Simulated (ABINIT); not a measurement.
The system is TlCl.

```
Tl Cl
1.0
     3.83400    0.00000    0.00000
     0.00000    3.83400    0.00000
     0.00000    0.00000    3.83400
Tl Cl
1 1
Direct
  0.00000 0.00000 0.00000
  0.50000 0.50000 0.50000
```

Program: ABINIT 10.8.3 (patched build). Alike in all runs: no spin polarisation; cell as given; smearing fermi-dirac 0.05 eV.

Problem. Order these runs on this cell by their pressure, lowest first.
A. level LDA; potentials or basis JTH PAW LDA v2.0; k mesh 9 × 9 × 9; cutoff (eV) 680; fine-grid cutoff 1278.94 eV
B. level r2SCAN; potentials or basis JTH PAW PBE v2.0; k mesh 4 × 4 × 4; cutoff (eV) 816; fine-grid cutoff 1414.99 eV
C. level revPBE; potentials or basis JTH PAW PBE v2.0; k mesh 7 × 7 × 7; cutoff (eV) 680; fine-grid cutoff 1278.94 eV
D. level PBEsol; potentials or basis JTH PAW PBE v2.0; k mesh 7 × 7 × 7; cutoff (eV) 680; fine-grid cutoff 1278.94 eV

Solution. A (-3.5 GPa), D (-1.7 GPa), B (0.1 GPa), C (2.6 GPa).

Caveats: the PAW data sets were made with another functional, which shifts forces and pressure a little (some runs).

Wall time of the runs with 2 atoms in the input: LDA single point, 59 s; revPBE band structure, 73 s; r2SCAN single point, 83 s; PBEsol band structure, 96 s. They ran on one thread of Intel Xeon Platinum 8375C (Ice Lake). Launch command: `abinit run.abi > log 2>&1`. This isn't a like-for-like benchmark. The hosts were shared, so the times are rough.
